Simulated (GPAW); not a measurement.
The system is AgBr.

```
Ag Br
1.0
     0.00000    2.87015    2.87015
     2.87015    0.00000    2.87015
     2.87015    2.87015    0.00000
Ag Br
1 1
Direct
  0.00000 0.00000 0.00000
  0.50000 0.50000 0.50000
```

| Quantity | Value |
| --- | --- |
| Program | GPAW 26.7.0 |
| Task | relaxation of cell and atoms |
| Functional | PBEsol |
| Potentials or basis | PAW data sets generated in the run's folder for this functional |
| Cutoff | 600 eV |
| Basis | pw |
| k mesh | 8 × 8 × 8 |
| Occupations | fermi-dirac, width 0.05 eV |
| Spin | no spin polarisation |

At the start: pressure -1.4 GPa; volume 23.64 Å³/atom.

Q: Where does the relaxation end?

A: Over 3 steps the energy falls by 3.2 meV/atom and the volume is 22.91 Å³/atom (-3.1 %); space group Fm-3m (No. 225, to 0.05 Å).

Step by step:
```
step  energy change (eV)  largest force (eV/Å)  pressure (GPa)  volume (Å³)
   1              0.0000                0.0000           -1.45        47.29
   2             -0.0018                0.0000           -1.24        47.07
   3             -0.0064                0.0000            0.07        45.82
```

Final structure:
```xyz
2
Lattice="0.0000 2.8402 2.8402 2.8402 0.0000 2.8402 2.8402 2.8402 0.0000" Properties=species:S:1:pos:R:3 pbc="T T T"
Ag    0.0000    0.0000    0.0000
Br    2.8402    2.8402    2.8402
```

Caveat: the real-space grid changes only in steps as the cell moves.

Cost: the PBEsol cell relaxation behind this (2 atoms in its input) needed 62 s of wall time on one thread of Arm Neoverse V1. The host was shared with other jobs.
